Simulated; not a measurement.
A run of the program:

input.yaml

```yaml
crystal:
  lattice:
    - [1.5055, 0.8692008303, 6.8371333334]
    - [-1.5055, 0.8692008303, 6.8371333334]
    - [0.0, -1.7384016605, 6.8371333334]
  atoms:
    - { symbol: W, position: [0.925, 0.925, 0.925] }
    - { symbol: W, position: [0.075, 0.075, 0.075] }
    - { symbol: B, position: [0.5, 0.5, 0.5] }
    - { symbol: B, position: [0.667, 0.667, 0.667] }
    - { symbol: B, position: [0.333, 0.333, 0.333] }
    - { symbol: B, position: [0.814, 0.814, 0.814] }
    - { symbol: B, position: [0.186, 0.186, 0.186] }
hamiltonian:
  xc: pbe
  pseudopotentials: { kind: paw }
kpoints:
  mp_grid: { grid: [7, 7, 7] }
scf:
  occupations: { method: fermi_dirac, width: 0.05 }
output:
  forces: true
  stress: true
  eigenvalues: true
relax:
  f_tol: 0.01
  max_steps: 40
```

Potentials or basis: built-in PAW.

Launch:

```console
$ dft run input.yaml --threads 4 --pin off --max-ram 11264MiB --backend cpu --events-out ev --progress --plain --runs-dir out
```

Hardware: 4 threads of Intel(R) Xeon(R) Platinum 8259CL CPU @ 2.50GHz (Skylake/Cascade Lake), on a shared host.

**Question.** How long does it take, and how much memory?

**Answer.** Run time: 5.3 s on 4 threads of Intel(R) Xeon(R) Platinum 8259CL CPU @ 2.50GHz (Skylake/Cascade Lake), with other jobs on the host, peak memory 0.47 GiB. Counts: scf iterations 30, plane waves 1007, k points 44, bands 29, ion steps 5.
